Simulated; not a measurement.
# Na2SO4: a single-point run

Aim: the field gradients at the nuclei of Na2SO4, from a sound single-point run.

Computed with an electronic-structure code (DFT, PBE, plane-wave PAW, default files, scalar-relativistic, unless a step's input says otherwise).

### Step 1. The system as given

It takes space group Cmcm (No. 63, orthorhombic). The conventional cell has a = 5.569 Å, b = 8.828 Å, c = 6.901 Å, α = 90.00°, β = 90.00°, γ = 90.00°. Na (site symmetry m2m) has 4 O at 2.31 to 2.45 Å as nearest neighbours. Na (site symmetry 2/m) has 6 O at 2.30 to 2.38 Å as nearest neighbours. S (site symmetry m2m) has 4 O at 1.47 to 1.49 Å as nearest neighbours. O (site symmetry m) has 1 S at 1.47 Å as nearest neighbours. Around O (site symmetry m) lie 1 S at 1.49 Å.

As a file:

```xyz
14
Lattice="2.7844 -4.4140 0.0000 2.7844 4.4140 0.0000 0.0000 0.0000 6.9012" Properties=species:S:1:pos:R:3 pbc="T T T"
Na    2.7844    2.7392    1.7253
Na    2.7844   -2.7392    5.1759
Na    2.7844    0.0000    0.0000
Na    2.7844    0.0000    3.4506
S     2.7844   -3.0902    1.7253
S     2.7844    3.0902    5.1759
O     2.7844    2.2427    3.9785
O     2.7844   -2.2427    0.5278
O     2.7844   -2.2427    2.9228
O     2.7844    2.2427    6.3734
O     1.2057    0.4534    1.7253
O     4.3631   -0.4534    5.1759
O     4.3631    0.4534    1.7253
O     1.2057   -0.4534    5.1759
```

### Step 2. Running it

Contents of input.yaml:

```yaml
crystal:
  lattice:
    - [2.7843968179, -4.4139930992, 0.0]
    - [2.7843968179, 4.4139930992, 0.0]
    - [0.0, 0.0, 6.90124396]
  atoms:
    - { symbol: Na, position: [0.18971179, 0.81028821, 0.25] }
    - { symbol: Na, position: [0.81028821, 0.18971179, 0.75] }
    - { symbol: Na, position: [0.5, 0.5, 0.0] }
    - { symbol: Na, position: [0.5, 0.5, 0.5] }
    - { symbol: S, position: [0.85004193, 0.14995807, 0.25] }
    - { symbol: S, position: [0.14995807, 0.85004193, 0.75] }
    - { symbol: O, position: [0.24595462, 0.75404538, 0.57648409] }
    - { symbol: O, position: [0.75404538, 0.24595462, 0.07648409] }
    - { symbol: O, position: [0.75404538, 0.24595462, 0.42351591] }
    - { symbol: O, position: [0.24595462, 0.75404538, 0.92351591] }
    - { symbol: O, position: [0.16515126, 0.26787369, 0.25] }
    - { symbol: O, position: [0.83484874, 0.73212631, 0.75] }
    - { symbol: O, position: [0.73212631, 0.83484874, 0.25] }
    - { symbol: O, position: [0.26787369, 0.16515126, 0.75] }
kpoints:
  mp_grid: { grid: [5, 5, 3] }
scf:
  occupations: { method: fixed }
  max_iter: 80
hamiltonian:
  xc: pbe
  pseudopotentials: { kind: paw }
output:
  forces: true
  stress: true
  populations: true
  efg:
    quadrupole_moments_barn: { Na: 0.104, S: -0.0694, O: -0.02558 }
    contact_densities: true
```

Run with:

```bash
dft run input.yaml --threads 1 --pin off --max-ram 2560MiB --backend cpu --events-out ev --progress --plain --runs-dir out
```

Q: Will this input give a usable result? If not, why, and what should change?

The program finished normally. That alone doesn't make the input a sound one.

Fixed occupations are right only where a gap separates filled from empty bands at every k-point. This system has one (5.39 eV on the mesh), so they are sound here.

The occupations need no remedy; a run with other occupations serves as a check.

Of two timed runs behind this (inputs of 14 atoms), the shorter took 11 s of wall time and the longer 12 s, on one thread of Intel Xeon Platinum 8488C (Sapphire Rapids). The hosts were shared with other jobs. The program was a development build.
